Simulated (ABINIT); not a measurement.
# SnSeS (P3m1) in ABINIT: equation of state

How stiff is SnSeS in PBEsol, and what volume does it want? The cell is scaled to several volumes.

All numbers are computed with ABINIT 10.8.3 (patched build); they aren't measurements. Logs are shortened: lines on timing, memory, paths and dates and some standing lists are left out, and cuts for length are marked. The log counts tension as positive stress, the text compression.

### Step 1. The crystal as given

It takes space group P3m1 (No. 156, trigonal). Conventional cell: a = 3.760 Å, b = 3.760 Å, c = 6.364 Å, α = 90.00°, β = 90.00°, γ = 120.00°. Around Sn (site symmetry 3m) lie 3 S at 2.61 Å and 3 Se at 2.69 Å. Se (site symmetry 3m) has 3 Sn at 2.69 Å as nearest neighbours. Around S (site symmetry 3m) lie 3 Sn at 2.61 Å.

The cell comes from a database or a generator and needn't be the stable form of this composition.

### Step 2. Equation of state, PBEsol

File run.abi:

```
# Datasets: one volume each
ndtset 7
getwfk -1
scalecart1 3*0.9795861087
scalecart2 3*0.9864848297
scalecart3 3*0.9932883884
scalecart4 3*1.0000000000
scalecart5 3*1.0066227096
scalecart6 3*1.0131594038
scalecart7 3*1.0196128224

# Pseudopotentials
pp_dirpath "./"
pseudos "Sn.upf, Se.upf, S.upf"

# Structure
acell 7.105753295 7.1057532949 12.0262643192
rprim
     1.0000000000     0.0000000000     0.0000000000
    -0.5000000000     0.8660254038     0.0000000000
     0.0000000000     0.0000000000     1.0000000000
ntypat 3
znucl 50 34 16
natom 3
typat 1 2 3
xred
     0.3333333333     0.6666666667     0.0076460600
     0.0000000000     0.0000000000     0.7577104000
     0.6666666667     0.3333333333     0.2346445400

# Plane-wave basis
ecut 43.0

# k points
kptopt 1
ngkpt 8 8 4
nshiftk 1
shiftk 0.0 0.0 0.0

# Exchange and correlation
ixc -116133

# Bands and occupations
nband 22
occopt 3
tsmear 0.05 eV

# SCF cycle
nstep 100
tolvrs 1.0e-10

# Output
iomode 3
prtwf 1
prtden 0
prteig 0
prtebands 0
enunit 2
```

Potentials or basis: PseudoDojo NC SR PBEsol v0.4.1 standard.

Run with:

```bash
$ abinit run.abi > log 2>&1
```

run.abo:

```text
.Version 10.8.3 of ABINIT
 DATASET    1 : space group P3 m 1 (#156); Bravais hP (primitive hexag.)
================================================================================
 Values of the parameters that define the memory need for DATASET  1.
     intxc =       0    ionmov =       0      iscf =       7    lmnmax =       6
     lnmax =       6     mgfft =      72  mpssoang =       3    mqgrid =    3478
     natom =       3  nloc_mem =       1    nspden =       1   nspinor =       1
    nsppol =       1      nsym =       6    n1xccc =    2501    ntypat =       3
    occopt =       3   xclevel =       2
       mpw =        6678          nfft =      145800          nkpt =          35
================================================================================
================================================================================
[... 61 lines left out ...]
 DATASET    7 : space group P3 m 1 (#156); Bravais hP (primitive hexag.)
================================================================================
 Values of the parameters that define the memory need for DATASET  7.
     intxc =       0    ionmov =       0      iscf =       7    lmnmax =       6
     lnmax =       6     mgfft =      75  mpssoang =       3    mqgrid =    3620
     natom =       3  nloc_mem =       1    nspden =       1   nspinor =       1
    nsppol =       1      nsym =       6    n1xccc =    2501    ntypat =       3
    occopt =       3   xclevel =       2
       mpw =        7554          nfft =      151875          nkpt =          35
================================================================================
================================================================================

--------------------------------------------------------------------------------
------------- Echo of variables that govern the present computation ------------
--------------------------------------------------------------------------------
 -outvars: echo values of preprocessed input variables --------
            acell      7.1057532950E+00  7.1057532949E+00  1.2026264319E+01 Bohr
              amu      1.18710000E+02  7.89600000E+01  3.20660000E+01
             ecut      4.30000000E+01 Hartree
           enunit           2
           getwfk          -1
              ixc     -116133
           jdtset        1    2    3    4    5    6    7
         kptrlatt        8    0    0      0    8    0      0    0    4
          kptrlen1     4.71230459E+01
          kptrlen2     4.74549092E+01
          kptrlen3     4.77821948E+01
          kptrlen4     4.81050573E+01
          kptrlen5     4.84236431E+01
          kptrlen6     4.87380912E+01
          kptrlen7     4.90485332E+01
            natom           3
            nband          22
           ndtset           7
            ngfft1         45      45      72
            ngfft2         45      45      72
            ngfft3         45      45      72
            ngfft4         45      45      72
            ngfft5         45      45      72
            ngfft6         45      45      72
            ngfft7         45      45      75
             nkpt          35
            nstep         100
             nsym           6
           ntypat           3
           occopt           3
           prtden           0
        prtebands           0
           prteig           0
            rprim1     9.7958610870E-01  0.0000000000E+00  0.0000000000E+00
                      -4.8979305435E-01  8.4834645534E-01  0.0000000000E+00
                       0.0000000000E+00  0.0000000000E+00  9.7958610870E-01
            rprim2     9.8648482970E-01  0.0000000000E+00  0.0000000000E+00
                      -4.9324241485E-01  8.5432092298E-01  0.0000000000E+00
                       0.0000000000E+00  0.0000000000E+00  9.8648482970E-01
            rprim3     9.9328838840E-01  0.0000000000E+00  0.0000000000E+00
                      -4.9664419420E-01  8.6021297765E-01  0.0000000000E+00
                       0.0000000000E+00  0.0000000000E+00  9.9328838840E-01
            rprim4     1.0000000000E+00  0.0000000000E+00  0.0000000000E+00
                      -5.0000000000E-01  8.6602540380E-01  0.0000000000E+00
                       0.0000000000E+00  0.0000000000E+00  1.0000000000E+00
            rprim5     1.0066227096E+00  0.0000000000E+00  0.0000000000E+00
                      -5.0331135480E-01  8.7176083856E-01  0.0000000000E+00
                       0.0000000000E+00  0.0000000000E+00  1.0066227096E+00
            rprim6     1.0131594038E+00  0.0000000000E+00  0.0000000000E+00
                      -5.0657970190E-01  8.7742178179E-01  0.0000000000E+00
                       0.0000000000E+00  0.0000000000E+00  1.0131594038E+00
            rprim7     1.0196128224E+00  0.0000000000E+00  0.0000000000E+00
                      -5.0980641120E-01  8.8301060624E-01  0.0000000000E+00
                       0.0000000000E+00  0.0000000000E+00  1.0196128224E+00
          spgroup         156
           tolvrs      1.00000000E-10
           tsmear      1.83746611E-03 Hartree
            typat      1  2  3
           xangst1    -1.6689317642E-10  2.1266364256E+00  4.7666382861E-02
                      -1.8417213214E-10  1.0633183007E-10  4.7236503538E+00
                       1.8417211689E+00  1.0633182128E+00  1.4627999885E+00
           xangst2    -1.6806853434E-10  2.1416132318E+00  4.8002072673E-02
                      -1.8546916172E-10  1.0708067045E-10  4.7569165931E+00
                       1.8546914636E+00  1.0708066160E+00  1.4731017362E+00
           xangst3    -1.6922736592E-10  2.1563834451E+00  4.8333131914E-02
                      -1.8674829982E-10  1.0781870236E-10  4.7897239514E+00
                       1.8674828435E+00  1.0781917226E+00  1.4832613797E+00
           xangst4    -1.7037112762E-10  2.1709540455E+00  4.8659717035E-02
                      -1.8801035966E-10  1.0854759074E-10  4.8220879327E+00
                       1.8801013536E+00  1.0854770228E+00  1.4932837200E+00
           xangst5    -1.7149896795E-10  2.1853316437E+00  4.8981976210E-02
                      -1.8925507744E-10  1.0926574205E-10  4.8540232207E+00
                       1.8925527188E+00  1.0926658219E+00  1.5031733044E+00
           xangst6    -1.7261310519E-10  2.1995225064E+00  4.9300049900E-02
                      -1.9048439341E-10  1.0997564602E-10  4.8855437349E+00
[... 10 lines left out ...]
            xcart3    -3.1979337459E-10  4.0749741337E+00  9.1336382124E-02
                      -3.5290314114E-10  2.0374781871E-10  9.0512664868E+00
                       3.5290311190E+00  2.0374870670E+00  2.8029577807E+00
            xcart4    -3.2195477097E-10  4.1025085779E+00  9.1953538560E-02
                      -3.5528808859E-10  2.0512521812E-10  9.1124255478E+00
                       3.5528766472E+00  2.0512542890E+00  2.8218972591E+00
            xcart5    -3.2408608030E-10  4.1296783008E+00  9.2562520143E-02
                      -3.5764026431E-10  2.0648232741E-10  9.1727744960E+00
                       3.5764063174E+00  2.0648391505E+00  2.8405858652E+00
            xcart6    -3.2619149455E-10  4.1564951449E+00  9.3163592305E-02
                      -3.5996333480E-10  2.0782385150E-10  9.2323396352E+00
                       3.5996303856E+00  2.0782475725E+00  2.8590317446E+00
            xcart7    -3.2826902537E-10  4.1829703500E+00  9.3757006981E-02
                      -3.6225588859E-10  2.0914853480E-10  9.2911459317E+00
                       3.6225585859E+00  2.0914851751E+00  2.8772426289E+00
             xred      3.3333333330E-01  6.6666666670E-01  7.6460600000E-03
                      -3.3333336091E-11  3.3333336091E-11  7.5771040000E-01
                       6.6666666663E-01  3.3333333337E-01  2.3464454000E-01
            znucl       50.00000   34.00000   16.00000

================================================================================

 chkinp: Checking input parameters for consistency, jdtset=   1.

 chkinp: Checking input parameters for consistency, jdtset=   2.
[... 41 lines left out ...]
- pspini: atom type   3  psp file is ./S.upf
12 -116133 2 -1 1146                          pspcod,pspxc,lmax,lloc,mmax
     nproj     2     2     2

   2.53234380E+03                                ecore*ucvol(ha*bohr**3)
--------------------------------------------------------------------------------

================================================================================

--- !BeginCycle
iteration_state: {dtset: 1, }
solver: {iscf: 7, nstep: 100, nline: 4, wfoptalg: 0, }
tolerances: {tolvrs: 1.00E-10, }
...
[... 1237 lines left out ...]
-Cartesian components of stress tensor (GPa)         [Pressure= -3.8381E+00 GPa]
- sigma(1 1)=  4.21174832E+00  sigma(3 2)=  0.00000000E+00
- sigma(2 2)=  4.21174831E+00  sigma(3 1)=  0.00000000E+00
- sigma(3 3)=  3.09078007E+00  sigma(2 1)= -1.98242749E-09

== END DATASET(S) ==============================================================
================================================================================

 -outvars: echo values of variables after computation  --------
            acell      7.1057532950E+00  7.1057532949E+00  1.2026264319E+01 Bohr
           etotal1    -2.1079396549E+02
           etotal2    -2.1079515878E+02
           etotal3    -2.1079575674E+02
           etotal4    -2.1079582450E+02
           etotal5    -2.1079542018E+02
           etotal6    -2.1079459584E+02
           etotal7    -2.1079339801E+02
            fcart1    -0.0000000000E+00 -0.0000000000E+00  1.0789779797E-03
                      -0.0000000000E+00 -0.0000000000E+00 -1.4457387326E-02
                      -0.0000000000E+00 -0.0000000000E+00  1.3378409346E-02
            fcart2    -0.0000000000E+00 -0.0000000000E+00  6.4593616918E-04
                      -0.0000000000E+00 -0.0000000000E+00 -9.7548378704E-03
                      -0.0000000000E+00 -0.0000000000E+00  9.1089017012E-03
            fcart3    -0.0000000000E+00 -0.0000000000E+00  2.5271539740E-04
                      -0.0000000000E+00 -0.0000000000E+00 -5.4377550603E-03
                      -0.0000000000E+00 -0.0000000000E+00  5.1850396629E-03
            fcart4    -0.0000000000E+00 -0.0000000000E+00 -1.0389550112E-04
[... 52 lines left out ...]
           xangst3    -1.6922736592E-10  2.1563834451E+00  4.8333131914E-02
                      -1.8674829982E-10  1.0781870236E-10  4.7897239514E+00
                       1.8674828435E+00  1.0781917226E+00  1.4832613797E+00
           xangst4    -1.7037112762E-10  2.1709540455E+00  4.8659717035E-02
                      -1.8801035966E-10  1.0854759074E-10  4.8220879327E+00
                       1.8801013536E+00  1.0854770228E+00  1.4932837200E+00
           xangst5    -1.7149896795E-10  2.1853316437E+00  4.8981976210E-02
                      -1.8925507744E-10  1.0926574205E-10  4.8540232207E+00
                       1.8925527188E+00  1.0926658219E+00  1.5031733044E+00
           xangst6    -1.7261310519E-10  2.1995225064E+00  4.9300049900E-02
                      -1.9048439341E-10  1.0997564602E-10  4.8855437349E+00
                       1.9048423664E+00  1.0997612533E+00  1.5129344435E+00
           xangst7    -1.7371248715E-10  2.2135325816E+00  4.9614071423E-02
                      -1.9169756063E-10  1.1067663823E-10  4.9166626869E+00
                       1.9169754475E+00  1.1067662909E+00  1.5225712284E+00
             xred      3.3333333330E-01  6.6666666670E-01  7.6460600000E-03
                      -3.3333336091E-11  3.3333336091E-11  7.5771040000E-01
                       6.6666666663E-01  3.3333333337E-01  2.3464454000E-01
 Calculation completed.
```

It took 28 min on 1 thread of Arm Neoverse V1, shared host; peak memory 0.22 GiB.

What came out:

```yaml
Equilibrium_volume: 25.78 Å³/atom
Bulk_modulus_at_fixed_shape_and_positions: 68 GPa
Pressure_derivative_of_the_bulk_modulus: 4.8
```

Energy against volume, from the lowest point:
| volume (Å³/atom) | energy (meV/atom) |
| --- | --- |
| 24.417 | 16.86 |
| 24.936 | 6.04 |
| 25.456 | 0.61 |
| 25.975 | 0.00 |
| 26.495 | 3.67 |
| 27.015 | 11.14 |
| 27.534 | 22.01 |

Caveat: pressures at fixed basis lie under the slope of the energies; the cell was scaled at fixed shape and fractional positions, which overstates the stiffness of a crystal with free parameters, most of all of layers and chains; this functional lacks dispersion, which binds the layers, so the pressure and a relaxed spacing across them are unreliable.
